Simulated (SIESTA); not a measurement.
The system is NbP2.

```
CELL_PARAMETERS angstrom
4.44400 -1.65186 0.00000
4.44400 1.65186 0.00000
-3.68224 0.00000 6.62289
ATOMIC_POSITIONS crystal
Nb 0.15985 0.15985 0.20117
Nb 0.84015 0.84015 0.79883
P 0.86732 0.86732 0.47361
P 0.13268 0.13268 0.52639
P 0.40271 0.40271 0.09848
P 0.59729 0.59729 0.90152
```

The cell comes from a database or a generator and needn't be the stable form of this composition.

- Program: SIESTA 5.4.2
- Task: single point
- Functional: PBEsol
- Potentials or basis: PseudoDojo 0.4 standard (PBEsol files)
- Basis: DZP (energy shift 0.003 Ry; two zetas on semicore shells)
- Grid cutoff: 800 Ry
- Energy shift: 0.003 Ry
- k mesh: 9 × 9 × 4
- Occupations: fermi-dirac, width 0.05 eV
- Spin: no spin polarisation

On this cell: pressure -3.8 GPa; largest force 0.415 eV/Å; band gap on the k mesh none (metal or under the smearing width).

The same run follows on a disturbed copy (atoms moved at random, drawn with an rms of 0.05 Å):

```
Nb P
1.0
     4.44400   -1.65186    0.00000
     4.44400    1.65186    0.00000
    -3.68224    0.00000    6.62289
Nb P
2 4
Direct
  0.15165 0.16587 0.19905
  0.85455 0.82394 0.79957
  0.87349 0.87529 0.47935
  0.13889 0.12704 0.52790
  0.40211 0.40523 0.09628
  0.58922 0.60225 0.89824
```

What does the disturbed cell give?

The energy (extrapolated to zero smearing) moves by +14.5 meV/atom; pressure -3.4 GPa; largest force 1.320 eV/Å; band gap on the k mesh none (metal or under the smearing width).

Forces in eV/Å, atoms in the order of the input:
```
Nb   0.409 -0.318  0.532
Nb   0.192  0.815 -0.265
P   -1.178 -0.009 -0.595
P    0.931 -0.061 -0.048
P   -0.390 -0.154  0.277
P    0.036 -0.272  0.099
```

Stress tensor (GPa, compression positive):
```
-1.10 -0.34  0.45
-0.34 -4.90 -0.34
 0.45 -0.34 -4.31
```

Caveats: the basis of atomic orbitals isn't converged, which shifts pressures, moduli and gaps.

Cost: of two timed runs behind this (PBEsol single point; inputs of 6 atoms), the shorter took 5.3 min of wall time and the longer 5.6 min, on one thread of Arm Neoverse V1. Launch command: `siesta < NbP2.fdf > NbP2.out 2>&1`. The hosts were shared with other jobs, which can slow a run.
